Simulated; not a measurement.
Crystal: MnO.

```
Mn O
1.0
     0.00000    2.22391    2.22391
     2.22391    0.00000    2.22391
     2.22391    2.22391    0.00000
Mn O
1 1
Direct
  0.00000 0.00000 0.00000
  0.50000 0.50000 0.50000
```

The cell is a database's computed one.

Base run:

| Quantity | Value |
| --- | --- |
| Program | unnamed code |
| Functional | PBEsol |
| Potentials or basis | all-electron LAPW, scalar-relativistic |
| Cutoff | 324 eV (chosen from the basis error) |
| Basis error allowed | 0.001 eV/atom |
| k mesh | 10 × 10 × 10 |
| Occupations | fermi-dirac, width 0.05 eV |
| Spin | collinear spin, ferromagnetic start |
| Starting moments | [4.0, 0.0] μB |

Its results: band gap on the k mesh none (metal or under the smearing width); pressure -7.1 GPa.

**Question.** The run is repeated on the same cell with these changes: spin from collinear spin, ferromagnetic start to no spin polarisation. What comes out?

**Answer.** Band gap on the k mesh none (metal or under the smearing width); pressure -41.3 GPa.

Caveats: semilocal functionals often make such compounds metallic where correlation or magnetic order opens a gap, which also shifts bond lengths; a cell with one magnetic atom can't hold antiferromagnetic order, which such compounds often take (some runs); the pressure on the cell as given is tens of GPa (some runs); an odd number of electrons without spin polarisation forces a metal (some runs); a magnetic or distorted state may lie lower (some runs).

Cost: of two timed runs behind this (PBEsol single point; inputs of 2 atoms), the shorter took 2.8 s of wall time and the longer 7.4 s, on 2 threads of Arm Neoverse V2. Launch command: `dft run input.yaml --threads 2 --pin off --max-ram 6144MiB --backend cpu --events-out ev --progress --plain --runs-dir out`. The hosts were shared, and the program was a development build.
